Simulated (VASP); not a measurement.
Input of a VASP 6.6.1 run:

File INCAR:

```
  PREC = Accurate
  ENCUT = 520
  EDIFF = 1E-7
  ISMEAR = 0
  SIGMA = 0.02
  LREAL = False
  LASPH = True
  NELM = 100
  ALGO = Fast
  ISIF = 2
  LWAVE = False
  LCHARG = False
  GGA = PE
  NBANDS = 20
```

File KPOINTS:

```
Automatic mesh
0
Gamma
  9 9 6
```

Contents of POSCAR:

```
SnS2
1.0
    3.5983003419      0.0000000000      0.0000000000
   -1.7991501709      3.1162195065      0.0000000000
    0.0000000000      0.0000000000      5.4940000000
Sn S
1 2
Direct
    0.0000000000      0.0000000000      0.0000000000
    0.6666666667      0.3333333333      0.2639000000
    0.4230281306      0.7804808570      0.7306030943
```

Potentials or basis: VASP PAW PBE potentials, release 64 (Sn_d, S).

Run with:

```bash
$ cat potpaw_PBE.64/Sn_d/POTCAR potpaw_PBE.64/S/POTCAR > POTCAR
$ mpirun -np 1 vasp_std > vasp.out
```

(1) What does it give for the pressure?

(2) Estimate the largest force.

(3) Predict the band gap on the k mesh.

## Answers

(1) 10.6 GPa.

(2) 1.814 eV/Å.

(3) 0.71 eV, indirect (least direct gap 1.58 eV).

Caveat: spin-orbit coupling is left out, which moves the levels of the heavy elements; an odd mesh through Γ misses points on the zone boundary, where band edges often lie; forces of over 1 eV/Å show positions far from the minimum, so gaps and moduli don't describe the material at rest.

Timing: the PBE single point behind this (3 atoms in its input) took 5.7 min (wall time) on one MPI rank of Intel Xeon Platinum 8488C (Sapphire Rapids). The host was shared, so the time is rough.
